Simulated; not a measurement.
## What moves the field gradients of Ba6Y2Ti4O17?

Cell of run 1: a computed structure from the Materials Project (it need not be an observed phase).

Space group P6_3/mmc (No. 194); a = 6.0023, c = 30.0197 Å, γ = 120.00°.

```
site  Wyckoff  site symmetry       x       y       z
 Ba1       4f            3m.  0.3333  0.6667  0.3155
 Ba3       4f            3m.  0.3333  0.6667  0.9104
 Ba7       2a           -3m.  0.0000  0.0000  0.0000
Ba10       2b           -6m2  0.0000  0.0000  0.7500
   Y       4e            3m.  0.0000  0.0000  0.1269
Ti17       4f            3m.  0.3333  0.6667  0.7962
Ti21       4f            3m.  0.3333  0.6667  0.0547
 O25       6h            mm2  0.9632  0.4816  0.2500
 O31      12k            .m.  0.1758  0.8242  0.8303
 O43      12k            .m.  0.8318  0.1682  0.9226
 O49       4f            3m.  0.6667  0.3333  0.4956
```

One atom of each set is listed.

All runs are DFT with the program (plane waves and PAW, scalar-relativistic unless spin–orbit coupling is named, Γ-centred meshes, Fermi–Dirac smearing where given) in this cell.

Run 1: PBE, atoms as given; 420 eV, 4×4×1 k-points, smearing 0.02 eV.
Run 2: r2SCAN, atoms as given; 500 eV, 4×4×1 k-points, smearing 0.02 eV.
Run 3: PBE, atoms as given; 550 eV, 4×4×1 k-points, smearing 0.02 eV.

Task: What does each run give, and what moves the gradients most?

Result: 

```
run  Ba1 V_zz (η)   Ba3 V_zz (η)   Ba7 V_zz (η)  O25 V_zz (η)
  1   6.05 (0.00)  -13.74 (0.00)  -13.99 (0.00)  -1.66 (0.98)
  2   6.35 (0.00)  -14.23 (0.00)  -14.63 (0.00)  -1.82 (0.87)
  3   6.05 (0.00)  -13.74 (0.00)  -13.98 (0.00)  -1.67 (0.97)
```

V_zz in 10²¹ V/m²; 4 of the 11 sets of like atoms are followed. Against run 1, the gradient tensors on these sites move by at most 0.64 in run 2 (Ba7), 0.01 in run 3. Taken one at a time, the functional (r2SCAN with its higher cutoff) moves the tensors on these sites by up to 0.64 (largest principal value of the change, on Ba7), the cutoff by 0.01.

Without spin–orbit coupling (the program notes it for Ba and Y) the gradients can shift by some per cent, and by up to a factor of two, as the program warns. In run 2 the atoms aren't at the calculated equilibrium (largest force 0.31 eV/Å).

Run times: 3 timed runs behind this (inputs of 58 atoms) took 78 s to 4.6 min of wall time each, on one thread of Intel Xeon Gold 6455B (Sapphire Rapids). Launch command: `dft run input.yaml --threads 1 --pin off --max-ram 3072MiB --backend cpu --events-out ev --progress --plain --runs-dir out`. The hosts were shared, so the times are rough. The program was a development build.
